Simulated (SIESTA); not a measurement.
ZnCdTe under changes of volume

One of the cells (27.455 Å³/atom); the others are scaled copies at fixed shape and fractional positions:

```
Te Cd Zn
1.0
     3.63431   -3.68135    0.00000
     3.63431    3.68135    0.00000
    -3.13537    0.00000    6.15623
Te Cd Zn
2 2 2
Direct
  0.95678 0.71488 0.77839
  0.71488 0.95678 0.27839
  0.43852 0.28241 0.57928
  0.28241 0.43852 0.07928
  0.04803 0.58281 0.39233
  0.58281 0.04803 0.89233
```

The cell comes from a database or a generator and needn't be the stable form of this composition.

* Program: SIESTA 5.4.2
* Functional: PBEsol
* Potentials or basis: PseudoDojo 0.4 standard (PBEsol files)
* Basis: DZP (energy shift 0.003 Ry; two zetas on semicore shells)
* Grid cutoff: 800 Ry
* Energy shift: 0.003 Ry
* k mesh: 6 × 6 × 5
* Occupations: fermi-dirac, width 0.05 eV
* Spin: no spin polarisation

```tsv
volume (Å³/atom)	energy over the lowest point (meV/atom)	pressure (GPa)	largest force (eV/Å)
25.302	0.00	-0.9	0.212
25.840	4.77	-1.9	0.187
26.378	?	?	?
27.455	35.92	-4.2	0.123
27.993	50.89	-4.7	0.153
28.532	67.55	-5.2	0.174
```

What does the run at 26.378 Å³/atom give?

Energy over the lowest point 12.60 meV/atom; pressure -2.7 GPa; largest force 0.157 eV/Å.

Worked out: A Birch-Murnaghan fit of order 3 (a polynomial in V^(-2/3)) to the other rows has its minimum at 24.85 Å³/atom, just outside them, with B0 = V·E''(V) = 54 GPa and B' = 5.1 at fixed shape and positions, which overstates the stiffness. It gives 12.58 meV/atom at 26.378 Å³/atom, against the run's 12.60, and -dE/dV = -2.7 GPa, against -2.7.

Energies are extrapolated to zero smearing.

Caveats: short orbitals over semicore shells can move pressures by several GPa; the basis of atomic orbitals isn't converged, which shifts pressures, moduli and gaps.

Cost: 6 timed runs behind this (PBEsol single point; inputs of 6 atoms) needed 76 to 90 s of wall time each (median 83 s), on one thread of Arm Neoverse V2. Launch command of the longest: `siesta ZnCdTe.fdf > ZnCdTe.out 2>&1`. The hosts were shared with other jobs, which can slow a run.
